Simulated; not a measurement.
KDyO2: single point with PBE

KDyO2:

```
Dy K O
1.0
     1.72578    0.99638    6.20276
    -1.72578    0.99638    6.20276
     0.00000   -1.99276    6.20276
Dy K O
1 1 2
Direct
  0.50000 0.50000 0.50000
  0.00000 0.00000 0.00000
  0.77133 0.77133 0.77133
  0.22867 0.22867 0.22867
```

The cell comes from a database or a generator and needn't be the stable form of this composition.

```json
{
 "Program": "unnamed code",
 "Task": "single point",
 "Functional": "PBE",
 "Potentials or basis": "built-in PAW",
 "Cutoff": "420 eV (not typed: the program's choice for these potentials)",
 "k mesh": "9 × 9 × 9",
 "Occupations": "fermi-dirac, width 0.05 eV",
 "Spin": "collinear spin, ferromagnetic start",
 "Starting moments": "[5.0, 0.0, 0.0, 0.0] μB"
}
```

```yaml
Pressure: 3.0 GPa
Band_gap_on_the_k_mesh: none (metal or under the smearing width)
Net_moment: 5.00 μB per cell
Absolute_moment: 5.01 μB per cell
Site_moments: Dy +4.83; K +0.00; O +0.05 μB
```

Stress tensor (GPa, compression positive):
```
3.28 0.00 0.00
0.00 3.28 0.00
0.00 0.00 2.46
```

Levels at points of the mesh, in eV from the Fermi level:
Spin up:
```
           k point  band 21  band 22  band 23  band 24  band 25  band 26
(0.00, 0.00, 0.00)    -2.05    -1.75    -1.75     1.85     4.01     4.13
```
Spin down:
```csv
k point,band 15,band 16,band 17,band 18,band 19,band 20,band 21,band 22
"(0.00, 0.00, 0.00)",-2.66,-2.66,-0.44,0.31,0.31,0.81,0.84,0.93
```

Wall time 25 s on 2 threads of Arm Neoverse V2, on a shared host, peak memory 0.56 GiB.

Caveat: the magnetic or orbital state may not be the lowest; the pressure holds a Pulay correction of +0.4 GPa for the finite cutoff; spin-orbit coupling is left out, which moves the levels of the heavy elements; without U or exact exchange the f levels are misplaced, which can close gaps and shift moments and volumes. The state reached can hang on the start; a lower one may exist.
